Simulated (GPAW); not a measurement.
Wanted: a Python script for a GPAW 26.7.0 run.

```yaml
Task: single point
Functional: PBE
Potentials_or_basis: GPAW PAW data sets (gpaw-data 1.2.1)
Cutoff: 600 eV
Basis: pw
k_mesh: 8 × 8 × 4
Occupations: fermi-dirac, width 0.05 eV
Spin: no spin polarisation
Maxiter: 150
```

The structure of TiTeSe lies in TiTeSe.xyz:

```xyz
3
Lattice="3.6851279116 0.0000000000 0.0000000000 -1.8425639558 3.1914143876 0.0000000000 0.0000000000 0.0000000000 6.6347506049" Properties=species:S:1:pos:R:3 pbc="T T T"
Te     1.8425639560      1.0638047958      1.6697540171
Se    -0.0000000002      2.1276095918      5.1062213679
Ti     0.0000000000      0.0000000000      6.4935325258
```

The cell comes from a database or a generator and needn't be the stable form of this composition.

These files were run (other wordings do the same):

run.py

```python
from ase.io import read
from gpaw import PW
from gpaw.dft import DFT

atoms = read('TiTeSe.xyz')

dft = DFT(atoms,
          mode=PW(600),
          xc='PBE',
          kpts={'size': (8, 8, 4), 'gamma': True},
          occupations={'name': 'fermi-dirac', 'width': 0.05},
          nbands=24,
          convergence={'density': 1e-05, 'energy': 1e-05},
          maxiter=150,
          txt='gpaw.txt')
print(f'Energy: {dft.calculate_energy():.6f} eV')
print('Forces (eV/A):')
print(dft.calculate_forces().round(4))
print('Stress (eV/A^3):', dft.calculate_stress().round(6))
dft.write_gpw_file('gs.gpw')
```

Potentials or basis: GPAW PAW data sets (gpaw-data 1.2.1), pw.

Launch:

```console
$ OMP_NUM_THREADS=1 python run.py
```

Results of the run:

The pressure is 0.2 GPa and the largest force is 0.181 eV/Å. The band gap on the k mesh is none (metal or under the smearing width).

Caveat: this functional lacks dispersion, which binds the layers, so the pressure and a relaxed spacing across them are unreliable.

It took 37 s on 1 thread of Arm Neoverse V2 (shared host), peak memory 0.21 GiB.
